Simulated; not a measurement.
Runs of the program on FeO (Wuestite). Symmetry: R-3m, No. 166, trigonal system. Conventional cell: a = 3.038 Å, b = 3.038 Å, c = 7.559 Å, α = 90.00°, β = 90.00°, γ = 120.00°. Around Fe (site symmetry -3m) lie 6 O at 2.16 Å. O (site symmetry -3m) has 6 Fe at 2.16 Å as nearest neighbours.

```csv
task,level,potentials or basis,U,cutoff (eV),basis error allowed,gap on the mesh (eV),pressure (GPa),moment (μB)
band structure,PBE,"all-electron LAPW, scalar-relativistic",-,348,0.001 eV/atom,-,-1.3,4.00
density of states,PBEsol+U,"all-electron LAPW, scalar-relativistic",Fe d U = 4 eV,348,0.001 eV/atom,0.90,2.5,4.00
band structure,LDA,"all-electron LAPW, scalar-relativistic",-,348,0.001 eV/atom,-,-16.4,4.00
band structure,r2SCAN,"all-electron LAPW, scalar-relativistic",-,348,0.001 eV/atom,-,(b),4.00
density of states,PBEsol+U,"all-electron LAPW, scalar-relativistic",Fe d U = 6 eV,348,0.001 eV/atom,1.14,6.0,4.00
band structure,PBEsol,all-electron PAW datasets made for the crystal,-,400,-,-,-9.5,4.00
density of states,PBEsol+U,"all-electron LAPW, scalar-relativistic",Fe d U = 2 eV,348,0.001 eV/atom,(a),-2.5,4.00
```

Alike in all rows: spin collinear, ferromagnetic start; cell as given; k mesh 11 × 11 × 11; smearing fermi-dirac 0.05 eV.

Q: Estimate the missing entries.

A: (a) none; (b) -5.3.

Caveats: a cell with one magnetic atom can't hold antiferromagnetic order, which such compounds often take; semilocal functionals often make such compounds metallic where correlation or magnetic order opens a gap, which also shifts bond lengths (some runs); the magnetic state may not be the lowest (some runs); U is the effective U less J, on atomic orbitals that reach past the spheres (some runs); an odd mesh through Γ misses points on the zone boundary, where band edges often lie (some runs).

Not every run made on this cell is shown here.

Run times: 7 timed runs behind this (inputs of 2 atoms) took 18 s to 4.1 min of wall time each (median 1.8 min), on 2 threads of various Arm Neoverse and Intel Xeon processors. Of these: LDA band structure, 18 s; PBE band structure, 18 s; PBEsol band structure, 21 s; r2SCAN band structure, 3.9 min. Launch command: `dft run input.yaml --threads 2 --pin off --max-ram 6144MiB --backend cpu --events-out ev --progress --plain --runs-dir out`. This isn't a like-for-like benchmark. The hosts were shared, and the program was a development build.
